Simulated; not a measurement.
The geometry is COD entry 1511012, unchecked; take it as a test cell.

An input for GdCo$_{3}$B$_{2}$: DFT, PBE, all-electron PAW with datasets made for the crystal, scalar-relativistic.

```yaml
crystal:
  lattice:
    - [5.0589989098, 0.0, 0.0]
    - [-2.5294994549, 4.3812215736, 0.0]
    - [0.0, 0.0, 3.019]
  atoms:
    - { symbol: Gd, position: [0.0, 0.0, 0.0], spin: 7.0 }
    - { symbol: Co, position: [0.5, 0.0, 0.5], spin: 2.0 }
    - { symbol: Co, position: [0.5, 0.5, 0.5], spin: 2.0 }
    - { symbol: Co, position: [0.0, 0.5, 0.5], spin: 2.0 }
    - { symbol: B, position: [0.3333333333, 0.6666666667, 0.0] }
    - { symbol: B, position: [0.6666666667, 0.3333333333, 0.0] }
magnetization:
  spin_polarized: true
kpoints:
  mp_grid: { grid: [7, 7, 10] }
  band_path:
    path:
      - [0.0, 0.0, 0.0]
      - [0.5, 0.0, 0.0]
      - [0.3333333333, 0.3333333333, 0.0]
      - [0.0, 0.0, 0.0]
      - [0.0, 0.0, 0.5]
      - [0.5, 0.0, 0.5]
      - [0.3333333333, 0.3333333333, 0.5]
      - [0.0, 0.0, 0.5]
      - [0.5, 0.0, 0.5]
    npoints: 8
scf:
  occupations: { method: fermi_dirac, width: 0.05 }
hamiltonian:
  xc: pbe
  pseudopotentials: { kind: all_electron, datasets: crystal }
output:
  forces: true
  stress: true
  eigenvalues: true
  efg: { contact_densities: true }
```

Set-up and iterations as logged by the program (the results part is left out, to be predicted):

```
hamiltonian.pseudopotentials.datasets: crystal makes datasets for this crystal and solves the spheres of its atoms anew in each pass: cutoff 320.0 eV, the density's 1280.0 eV; for an error of 0.50 meV an atom under PBE, 3.0 meV for the cell; an energy difference from a run of another recipe may be off by several times the error for the cell, under r2SCAN by more, where some 0.1 meV an atom stays at smaller errors; B in spheres of 0.863 Å, 3 of its electrons in bands; Co in spheres of 1.233 Å, 17 of its electrons in bands; Gd in spheres of 1.376 Å, 18 of its electrons in bands
band count auto-derived: 56 (N_el = 75.0; filled up to band 38; 53 by the electrons, moments and atoms)
Engine: dft
Pseudopotentials: kind: all_electron
Pseudopotential: Gd, paw, valence charge 18, recommended cutoff 320 eV (normal), Koelling and Harmon's equation, gaussian nucleus
Pseudopotential: Co, paw, valence charge 17, recommended cutoff 320 eV (normal), Koelling and Harmon's equation, gaussian nucleus
Pseudopotential: B, paw, valence charge 3, recommended cutoff 320 eV (normal), Koelling and Harmon's equation, gaussian nucleus
Functional definition: PBE
  parameter kappa = 0.804
  parameter beta = 0.06672455060314922
  exchange = pbe_x(kappa = kappa, mu = beta*pi^2/3)
  correlation = pbe_c(beta = beta)
a search for the magnetic state begins, with frozen cores and fixed partial waves. It gives no result and prints no iterations
the search for the magnetic state of this step took 14 SCF iterations with frozen cores. It stayed in its first state, in which the spheres begin
Crystal: 6 atoms, lattice volume = 66.915 Å³
Basis set: ecut = 320 eV, 903 PW (Γ), exchange–correlation on 60×60×36 points (8 copies of the dense FFT grid, shifted against one another)
Bands: 56, of which v1, the nominal top of the filled ones, is band 38 counted from 1 (37 counted from 0)
Symmetry: 24 space group operations
Space group: P6/mmm (ITA 191), of the structure as read, at distance tolerance 4.1e-5 Å
Magnetic group: BNS 191.233 (UNI 1463), of the structure as read, at distance tolerance 4.1e-5 Å
k-points: 48 of 490
Non-local potential: Gd, projectors of the file, l = 0: 2, l = 1: 2, l = 2: 1, l = 3: 2
Non-local potential: Co, projectors of the file, l = 0: 2, l = 1: 2, l = 2: 2
Non-local potential: B, projectors of the file, l = 0: 1, l = 1: 1
PAW form: soft (Blöchl's): semilocal exchange-correlation on the pseudo side does not see the compensation charge
PAW one-centre angular grid: Gd, 590 points (default); XC on its mesh's 1837 points in the sphere
PAW one-centre angular grid: Co, 590 points (default); XC on its mesh's 1895 points in the sphere
PAW one-centre angular grid: B, 110 points (default); XC on its mesh's 1927 points in the sphere
Initial density: read from a saved state, or passed on in memory by an earlier SCF of this step, an earlier step, the calling program or the single point that the run made first
Starting moments: Σ|m| = 13 μB on 4 of 6 sites; this step starts from the density that it was given
Initial wavefunctions: pseudopotential atomic-orbital guess
Functional: x = pbe(κ = 0.804, μ = 0.2195149727645171), c = pbe(β = 0.06672455060314922)
iter 1 solved again at ethr=8.41e-5 eV; its pass at ethr=1.00e-1 eV (dr2=6.31e-2 eV) is discarded
SCF iter   1: F=—  HF=-421801.342126 eV  |F-HF|=—  |Δ(HF+E_count)|=         —  Δρ=9.49e-3 (↑9.49e-3 ↓9.26e-3)  dr2=6.46e-2  dr2_m=7.85e-4  β_m=0.30  ethr=8.41e-5  ⟨swp⟩=4.0  Hψ=31091  notcnv=0
SCF iter   2: F=—  HF=-421801.309980 eV  |F-HF|=—  |Δ(HF+E_count)|=   3.21e-2  Δρ=2.25e-2 (↑2.20e-2 ↓2.25e-2)  dr2=1.07e0  dr2_m=2.02e-3  β_m=0.30  ethr=8.41e-5  ⟨swp⟩=3.2  Hψ=13768  notcnv=0
SCF iter   3: F=—  HF=-421801.250729 eV  |F-HF|=—  |Δ(HF+E_count)|=   5.93e-2  Δρ=6.55e-3 (↑6.55e-3 ↓6.38e-3)  dr2=3.79e-2  dr2_m=1.86e-4  β_m=0.39  ethr=8.41e-5  ⟨swp⟩=3.0  Hψ=12474  notcnv=0
SCF iter   4: F=—  HF=-421801.213027 eV  |F-HF|=—  |Δ(HF+E_count)|=   3.77e-2  Δρ=2.03e-3 (↑2.03e-3 ↓2.01e-3)  dr2=7.71e-3  dr2_m=3.80e-5  β_m=0.41  ethr=5.05e-5  ⟨swp⟩=2.1  Hψ=9590  notcnv=0  defer=1
SCF iter   5: F=—  HF=-421801.210533 eV  |F-HF|=—  |Δ(HF+E_count)|=   2.49e-3  Δρ=1.72e-3 (↑1.64e-3 ↓1.72e-3)  dr2=1.10e-2  dr2_m=2.21e-5  β_m=0.70  ethr=1.03e-5  ⟨swp⟩=2.7  Hψ=9277  notcnv=0  defer=1
SCF iter   6: F=—  HF=-421801.221825 eV  |F-HF|=—  |Δ(HF+E_count)|=   1.13e-2  Δρ=7.51e-4 (↑7.51e-4 ↓6.78e-4)  dr2=2.10e-3  dr2_m=2.72e-6  β_m=0.70  ethr=1.03e-5  ⟨swp⟩=3.0  Hψ=11777  notcnv=0  defer=1
SCF iter   7: F=—  HF=-421801.221719 eV  |F-HF|=—  |Δ(HF+E_count)|=   1.05e-4  Δρ=2.88e-4 (↑2.88e-4 ↓2.45e-4)  dr2=3.52e-4  dr2_m=7.74e-7  β_m=0.80  ethr=2.80e-6  ⟨swp⟩=2.0  Hψ=9094  notcnv=0  defer=2
iter 8 solved again at ethr=1.30e-8 eV; its pass at ethr=4.70e-7 eV (dr2=9.73e-6 eV) is discarded
SCF iter   8: F=—  HF=-421801.221704 eV  |F-HF|=—  |Δ(HF+E_count)|=   1.49e-5  Δρ=7.74e-5 (↑7.74e-5 ↓5.30e-5)  dr2=9.35e-6  dr2_m=9.16e-7  β_m=0.90  ethr=1.30e-8  ⟨swp⟩=2.5  Hψ=20410  notcnv=0  defer=1
SCF iter   9: F=—  HF=-421801.221707 eV  |F-HF|=—  |Δ(HF+E_count)|=   2.94e-6  Δρ=4.63e-5 (↑4.63e-5 ↓1.76e-5)  dr2=2.23e-6  dr2_m=2.13e-7  β_m=0.95  ethr=1.25e-8  ⟨swp⟩=2.5  Hψ=9370  notcnv=0  defer=1
SCF iter  10: F=—  HF=-421801.221708 eV  |F-HF|=—  |Δ(HF+E_count)|=   3.72e-7  Δρ=3.30e-5 (↑3.30e-5 ↓1.62e-5)  dr2=1.51e-6  dr2_m=5.81e-8  β_m=0.94  ethr=2.97e-9  ⟨swp⟩=2.7  Hψ=9148  notcnv=0  defer=1
SCF iter  11: F=—  HF=-421801.221708 eV  |F-HF|=—  |Δ(HF+E_count)|=   1.06e-8  Δρ=1.43e-5 (↑1.43e-5 ↓3.24e-6)  dr2=1.58e-7  dr2_m=3.23e-8  β_m=0.97  ethr=2.01e-9  ⟨swp⟩=2.0  Hψ=9052  notcnv=0  defer=1
SCF iter  12: F=-421801.221708 eV  HF=-421801.221708 eV  |F-HF|=6.27e-8  |Δ(HF+E_count)|=   2.68e-8  Δρ=7.98e-6 (↑3.71e-6 ↓7.98e-6)  dr2=8.16e-8  dr2_m=3.33e-9  ethr=2.11e-10  ⟨swp⟩=3.0  Hψ=10617  notcnv=0  defer=1
```

Where the f shell is localised, expect the real compound to differ from this run without U.

Task: What pressure will this run report?

Result: -3.12 GPa (positive in compression).

Task: What moment will the cell end with?

Result: 6.95 μB.

Task: Is there a band gap?

Result: none: bands cross the Fermi level, a metal.

The run behind this (6 atoms in its input) needed 1.8 min (wall time) on 2 threads (processor not recorded). The program was a development build.
